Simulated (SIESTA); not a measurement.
LaTiO3 under changes of volume

One of the cells (12.288 Å³/atom); the others are scaled copies at fixed shape and fractional positions:

```xyz
5
Lattice="3.9460 0.0000 0.0000 0.0000 3.9460 0.0000 0.0000 0.0000 3.9460" Properties=species:S:1:pos:R:3 pbc="T T T"
La    0.0000    0.0000    0.0000
Ti    1.9730    1.9730    1.9730
O     1.9730    0.0000    1.9730
O     0.0000    1.9730    1.9730
O     1.9730    1.9730    0.0000
```

Measurements of this composition are mostly on another form, of space group No. 62.

* Program: SIESTA 5.4.2
* Functional: PBEsol
* Potentials or basis: PseudoDojo 0.4 standard (PBEsol files)
* Basis: DZP (energy shift 0.003 Ry; two zetas on semicore shells)
* Grid cutoff: 800 Ry
* Energy shift: 0.003 Ry
* k mesh: 7 × 7 × 7
* Occupations: fermi-dirac, width 0.05 eV
* Spin: no spin polarisation

| volume (Å³/atom) | energy over the lowest point (meV/atom) | pressure (GPa) |
| --- | --- | --- |
| 11.324 | 39.04 | 16.6 |
| 11.565 | 18.43 | 11.0 |
| 11.806 | ? | ? |
| 12.288 | 0.00 | -2.2 |
| 12.529 | 6.00 | -5.7 |
| 12.770 | 17.14 | -8.9 |

Question: What does the run at 11.806 Å³/atom give?

Answer: Energy over the lowest point 5.56 meV/atom; pressure 6.3 GPa.

Worked out: A Birch-Murnaghan fit of order 3 (a polynomial in V^(-2/3)) to the other rows has its minimum at 12.15 Å³/atom with B0 = V·E''(V) = 201 GPa and B' = 4.2. It gives 5.55 meV/atom at 11.806 Å³/atom, against the run's 5.56, and -dE/dV = 6.2 GPa, against 6.3.

Energies are extrapolated to zero smearing.

Caveats: the basis of atomic orbitals isn't converged, which shifts pressures, moduli and gaps; an odd number of electrons without spin polarisation forces a metal; a magnetic or distorted state may lie lower.

Cost: 6 timed runs behind this (PBEsol single point; inputs of 5 atoms) took 2.1 to 2.5 min of wall time each (median 2.2 min), on one thread of Arm Neoverse V2. Launch command of the longest: `siesta < LaTiO3.fdf > LaTiO3.out 2>&1`. The hosts were shared with other jobs.
